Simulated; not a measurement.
# TiSi: a faulty run and its cure

Someone meant to compute TiSi with PBE, plane waves and PAW and wrote this input.

```yaml
crystal:
  lattice:
    - [3.798949, 0.0, 0.0]
    - [0.0, 1.806697, 2.139481]
    - [0.0, -1.806697, 2.139481]
  atoms:
    - { symbol: Ti, position: [0.0, 0.044836, 0.044836] }
    - { symbol: Si, position: [0.5, 0.556664, 0.556664] }
basis:
  ecutwfc: 420
kpoints:
  mp_grid: { grid: [12, 16, 16] }
hamiltonian:
  xc: pbe
scf:
  occupations: { method: gaussian, width: 0.1 }
  n_extra_bands: 0
output:
  forces: true
  stress: true
  eigenvalues: true
```

Command:

```bash
dft run input.yaml --threads 1 --pin off --max-ram 2560MiB --backend cpu --events-out ev --progress --plain --runs-dir out
```

Output, shortened:

```text
Error: inconsistent input (scf.n_extra_bands, scf.occupations.method): n_bands = 8 leaves no empty band above the 8 bands per channel that the deck's 16 electrons occupy, and the occupations search for the Fermi level (a smearing at a finite width, or tetrahedra): a level found among occupied bands alone can fill a metal as an insulator …
```

Question: What is the cause?
A. Starting moments far too small
B. No empty bands beside a smearing
C. A key that the program doesn't know
D. A cutoff meant in rydberg typed as eV
E. Fixed occupations on a metal

Answer: B. A smearing spreads electrons over states above the Fermi level, and these must be among the bands solved. The cure is more bands.

The change to the input:

```diff
 scf:
-  n_extra_bands: 0
```

The mended run converges, with a pressure of -0.10 GPa, a largest force of 0.039 eV/Å, no gap.

The mended run took 22 s on 1 thread of Arm Neoverse V1 (shared host), peak memory 0.48 GiB.